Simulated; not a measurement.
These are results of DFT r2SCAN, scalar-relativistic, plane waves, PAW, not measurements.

Structure of YIn$_{3}$:

```yaml
crystal:
  lattice:
    - [4.61392, 0.00000, 0.00000]
    - [0.00000, 4.61392, 0.00000]
    - [0.00000, 0.00000, 4.61392]
  atoms:
    - { symbol: Y, position: [0.00000, 0.00000, 0.00000] }
    - { symbol: In, position: [0.00000, 0.50000, 0.50000] }
    - { symbol: In, position: [0.50000, 0.00000, 0.50000] }
    - { symbol: In, position: [0.50000, 0.50000, 0.00000] }
```

Cutoff 500 eV; k points 10×10×10 on the computed 4-atom cell (Γ-centred); Gaussian smearing, width 0.10 eV; no spin polarisation.

Levels along Γ–X–M–Γ–R–X | R–M, in eV from the Fermi level, sorted by energy at each point. Points in fractions of the primitive reciprocal vectors: Γ (0.000 0.000 0.000), X (0.000 0.500 0.000), M (0.500 0.500 0.000), R (0.500 0.500 0.500).
```
point k (1/Å, with 2π) band 22  band 23  band 24  band 25  band 26  band 27  band 28
    Γ             0.000    -2.98    -1.85    -1.85    -1.85     2.15     2.15     2.15
    -             0.097    -2.95    -1.84    -1.84    -1.49     2.03     2.03     2.15
    -             0.195    -2.85    -1.80    -1.80    -0.91     1.79     1.79     2.16
    -             0.292    -2.68    -1.75    -1.75    -0.33     1.33     1.56     1.56
    -             0.389    -2.44    -1.70    -1.70     0.25     0.58     1.41     1.41
    -             0.486    -2.13    -1.66    -1.66    -0.11     0.84     1.34     1.34
    -             0.584    -1.76    -1.64    -1.64    -0.71     1.32     1.32     1.45
    X             0.681    -1.63    -1.63    -1.43    -1.12     1.32     1.32     1.90
    -             0.778    -2.32    -1.59    -1.22    -0.76     1.06     1.10     2.07
    -             0.875    -3.09    -1.54    -1.48    -0.06     0.65     0.88     2.26
    -             0.973    -3.83    -2.08    -1.29     0.26     0.53     0.90     2.39
    -             1.070    -4.52    -2.71    -1.05    -0.05     0.97     1.14     2.41
    -             1.167    -5.13    -3.33    -0.79    -0.28     1.22     1.54     2.35
    -             1.264    -5.63    -3.83    -0.56    -0.42     1.33     1.97     2.06
    M             1.362    -5.86    -4.04    -0.46    -0.46     1.36     1.83     2.57
    -             1.499    -5.74    -3.62    -0.63    -0.39     1.20     1.99     2.11
    -             1.637    -5.43    -2.70    -0.97    -0.16     0.45     2.11     2.19
    -             1.774    -4.96    -1.63    -1.30    -0.29     0.20     1.72     2.79
    -             1.912    -4.37    -1.56    -1.16    -0.23     0.69     0.94     2.85
    -             2.050    -3.73    -1.73    -1.52    -0.14     0.84     1.26     2.56
    -             2.187    -3.20    -1.82    -1.77    -1.21     1.82     1.84     2.26
    Γ             2.325    -2.98    -1.85    -1.85    -1.85     2.15     2.15     2.15
    -             2.493    -3.47    -2.15    -1.19    -1.19     1.66     1.66     2.30
    -             2.662    -4.11    -2.74    -0.24    -0.24     0.83     0.83     2.49
    -             2.830    -4.60    -3.24    -0.68    -0.68     1.51     1.51     2.07
    -             2.999    -4.93    -3.49    -1.51    -1.51     0.31     2.54     2.54
    -             3.167    -5.12    -3.48    -2.17    -2.17    -1.32     3.03     3.04
    -             3.336    -5.21    -3.47    -2.59    -2.59    -2.52     2.52     3.17
    R             3.504    -5.23    -3.94    -2.74    -2.74    -2.74     2.16     3.19
    -             3.642    -5.16    -3.50    -2.74    -2.69    -2.50     2.40     3.17
    -             3.779    -4.95    -3.05    -2.62    -2.56    -1.66     2.74     3.18
    -             3.917    -4.59    -2.71    -2.33    -2.23    -0.46     2.62     3.04
    -             4.054    -4.08    -2.36    -2.02    -1.54     0.79     2.23     2.39
    -             4.192    -3.40    -2.02    -1.65    -0.61     0.92     1.86     2.10
    -             4.329    -2.55    -1.74    -1.29    -0.36     0.48     1.56     2.02
    X             4.467    -1.63    -1.63    -1.43    -1.12     1.32     1.32     1.90
    R             4.467    -5.23    -3.94    -2.74    -2.74    -2.74     2.16     3.19
    -             4.564    -5.27    -3.65    -2.83    -2.64    -2.64     2.29     3.17
    -             4.662    -5.39    -3.05    -3.03    -2.36    -2.36     2.55     3.10
    -             4.759    -5.53    -3.34    -2.27    -1.96    -1.96     2.68     3.00
    -             4.856    -5.67    -3.62    -1.49    -1.49    -1.41     2.67     2.89
    -             4.953    -5.77    -3.84    -1.01    -1.01    -0.48     2.62     2.81
    -             5.051    -5.84    -3.99    -0.62    -0.62     0.51     2.58     2.69
    M             5.148    -5.86    -4.04    -0.46    -0.46     1.36     1.83     2.57
```

Cost: 1 run of about 1.1 core-minutes, on AMD EPYC 7R43 (Zen 3) (shared hosts).